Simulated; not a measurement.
## Trial inputs on PtRh

All trials start from this input:

```yaml
crystal:
  lattice:
    - [1.370260657, 0.7911203592, 4.4762400203]
    - [-1.370260657, 0.7911203592, 4.4762400203]
    - [0.0, -1.5822407183, 4.4762400203]
  atoms:
    - { symbol: Rh, position: [0.5, 0.5, 0.5] }
    - { symbol: Pt, position: [0.0, 0.0, 0.0] }
basis:
  ecutwfc: 420
kpoints:
  mp_grid: { grid: [6, 6, 6] }
hamiltonian:
  xc: pbe
scf:
  occupations: { method: gaussian, width: 0.1 }
output:
  forces: true
  stress: true
  eigenvalues: true
```

Command:

```bash
dft run input.yaml --threads 1 --pin off --max-ram 1331MiB --backend cpu --events-out ev --progress --plain --runs-dir out
```

The run converges in 8 SCF iterations on 32 irreducible k-points: pressure 4.77 GPa, no gap.

These settings were drawn at random to show what each does; none of the numbers is a converged property of the crystal. Each trial's input is given as a difference from the reference's; energies are extrapolated to zero smearing where there is one, and pressure is positive in compression. Charged cells sit in a uniform background, and their pressures hang on that convention.

**Question.** Trial 1 (volume scaled):

```diff
 crystal:
   lattice:
-    - [1.370260657, 0.7911203592, 4.4762400203]
-    - [-1.370260657, 0.7911203592, 4.4762400203]
-    - [0.0, -1.5822407183, 4.4762400203]
+    - [1.4356077754, 0.8288485356, 4.6897099068]
+    - [-1.4356077754, 0.8288485356, 4.6897099068]
+    - [0.0, -1.6576970712, 4.6897099068]
-basis:
-  ecutwfc: 420
+basis: {}
 scf:
+  lower_state_search: "off"
```

How does this run end?

**Answer.** The run converges in 7 SCF iterations on 32 irreducible k-points: energy 148 meV per atom above the reference, pressure -22.13 GPa, no gap.

**Question.** Trial 2 (volume scaled):

```diff
 crystal:
   lattice:
-    - [1.370260657, 0.7911203592, 4.4762400203]
-    - [-1.370260657, 0.7911203592, 4.4762400203]
-    - [0.0, -1.5822407183, 4.4762400203]
+    - [1.4144928292, 0.8166578157, 4.620733565]
+    - [-1.4144928292, 0.8166578157, 4.620733565]
+    - [0.0, -1.6333156314, 4.620733565]
 basis:
-  ecutwfc: 420
+  ecutwfc: 500
```

What does the program give?

**Answer.** The run converges in 8 SCF iterations on 32 irreducible k-points: energy 58.4 meV per atom above the reference, pressure -15.82 GPa, no gap.

**Question.** Trial 3:

```diff
 basis:
+  precision: f64
 kpoints:
-  mp_grid: { grid: [6, 6, 6] }
+  mp_grid: { grid: [3, 3, 3], shift: [0.38, 0.35, 0.11] }
 hamiltonian:
-  xc: pbe
+  xc: rpbe
 scf:
+  max_iter: 80
+  convergence: { dr2_threshold: "1e-7 eV" }
```

How does this run end?

**Answer.** The run converges in 7 SCF iterations on 27 irreducible k-points: pressure 11.53 GPa, no gap. It warns that the SCF threshold is loose for the stress; that the mesh lowers the symmetry.

**Question.** Trial 4 (volume scaled):

```diff
 crystal:
   lattice:
-    - [1.370260657, 0.7911203592, 4.4762400203]
-    - [-1.370260657, 0.7911203592, 4.4762400203]
-    - [0.0, -1.5822407183, 4.4762400203]
+    - [1.2699137075, 0.7331850209, 4.1484359422]
+    - [-1.2699137075, 0.7331850209, 4.1484359422]
+    - [0.0, -1.4663700417, 4.1484359422]
 kpoints:
-  mp_grid: { grid: [6, 6, 6] }
+  mp_grid: { grid: [3, 3, 3] }
 scf:
+  mixing: { algorithm: broyden, beta: 0.75, preconditioner: none }
+  initial_density: { chi_scale: 0, normalization: atom }
+  self_checks: high
+  max_iter: 82
 output:
-  forces: true
+  forces: false
+  dos: {}
```

What happens?

**Answer.** The run converges in 12 SCF iterations on 6 irreducible k-points: energy 1.59 eV per atom above the reference, pressure 135 GPa, no gap.

**Question.** Trial 5:

```diff
 basis:
-  ecutwfc: 420
+  ecutwfc: "35 Ry"
```

What does the program give?

**Answer.** The run converges in 8 SCF iterations on 32 irreducible k-points: energy 1.55 meV per atom below the reference, pressure 4.75 GPa, no gap.

**Question.** Trial 6:

```diff
 kpoints:
-  mp_grid: { grid: [6, 6, 6] }
+  mp_grid: { grid: [9, 9, 9] }
 scf:
+  n_extra_bands: 0
+  max_iter: 73
```

What happens?

**Answer.** The program refuses the input:

```text
Error: inconsistent input (scf.n_extra_bands, scf.occupations.method): n_bands = 18 leaves no empty band above the 18 bands per channel that the deck's 35 electrons occupy, and the occupations search for the Fermi level (a smearing at a finite width, or tetrahedra): a level found among occupied bands alone can fill a metal as an insulator …
```

Next try, with these keys changed back:

```diff
 scf:
-  n_extra_bands: 0
```

The run converges in 7 SCF iterations on 85 irreducible k-points: energy 10.1 meV per atom above the reference, pressure 5.16 GPa, no gap.

**Question.** Trial 7:

```diff
 basis:
+  precision: f64
 kpoints:
-  mp_grid: { grid: [6, 6, 6] }
+  mp_grid: { kspacing: 1.1 }
 hamiltonian:
+  hubbard: { sites: [{ species: Pt, l: d, u: 6.5, j: 0.55 }] }
+  dispersion: none
 scf:
-  occupations: { method: gaussian, width: 0.1 }
+  occupations: { method: methfessel_paxton }
+  mixing: { algorithm: broyden, ndim: 12, preconditioner: local_kerker }
+  max_iter: 40
 output:
-  eigenvalues: true
+  eigenvalues: false
+magnetization:
+  spin_polarized: true
```

What happens?

**Answer.** The run converges in 17 SCF iterations on 6 irreducible k-points: pressure 21.75 GPa, cell moment 2.70 μB. It warns that the count of filled bands differs between k-points; that no starting moments were given; that the state wasn't tested for a lower one. Under a U the state reached may not be the lowest.

**Question.** Trial 8:

```diff
 basis:
-  ecutwfc: 420
+  ecutwfc: 60
 scf:
+  max_iter: 50
+relax:
+  adjacent_minimum: "off"
+  f_tol: 0.06
+  max_steps: 5
+  cell: { fix: [shape] }
```

What does the program give?

**Answer.** It warns that the cutoff lies under the recommended one, 420 eV for these potentials. The run stops unconverged after 37 SCF iterations:

```text
Error: variable-cell relaxation did not converge after 5 steps: max|allowed force component| = 2.69e-28 eV/Å (threshold 6.0e-2), largest principal stress residual = 8.17e3 GPa on the free part of the cell (threshold 5.0e-2). Raise `relax.max_steps` over both its present limit and 5 …
```

Next try, with these keys changed back:

```diff
-relax:
-  adjacent_minimum: "off"
-  f_tol: 0.06
-  max_steps: 5
-  cell: { fix: [shape] }
```

The run converges in 8 SCF iterations on 32 irreducible k-points: energy 581 eV per atom above the reference, pressure -6479 GPa (unreliable at so low a cutoff), no gap. It warns that the cutoff lies under the recommended one, 420 eV for these potentials.

**Question.** Trial 9:

```diff
+total_charge: 2
+magnetization:
+  spin_polarized: true
```

How does this run end?

**Answer.** The run converges in 22 SCF iterations on 32 irreducible k-points: pressure 3.65 GPa (with the neutralising background of the charged cell), no gap, cell moment 0.00 μB. It warns that no starting moments were given; that the state wasn't tested for a lower one.

**Question.** Trial 10:

```diff
 basis:
+  ecutrho_ratio: 5
 kpoints:
-  mp_grid: { grid: [6, 6, 6] }
+  mp_grid: { kspacing: 0.42 }
 hamiltonian:
-  xc: pbe
+  xc: pw92
+accuracy: low
```

What does the program give?

**Answer.** The run converges in 6 SCF iterations on 44 irreducible k-points: pressure -11.15 GPa, no gap.

Cost: 12 of the runs behind this (inputs of 2 atoms; 1 unconverged or failed) lasted 1.4 to 8.9 s of wall time each (median 3 s), on one thread of Intel Xeon Platinum 8259CL (Skylake/Cascade Lake), where recorded. Of these: RPBE single point, 2.4 s; PBE single point (8 runs), 1.4 to 8.9 s each; PBE+U single point, 4.9 s. Each time covers all that its run computed. Some hosts were shared, and the program was a development build.
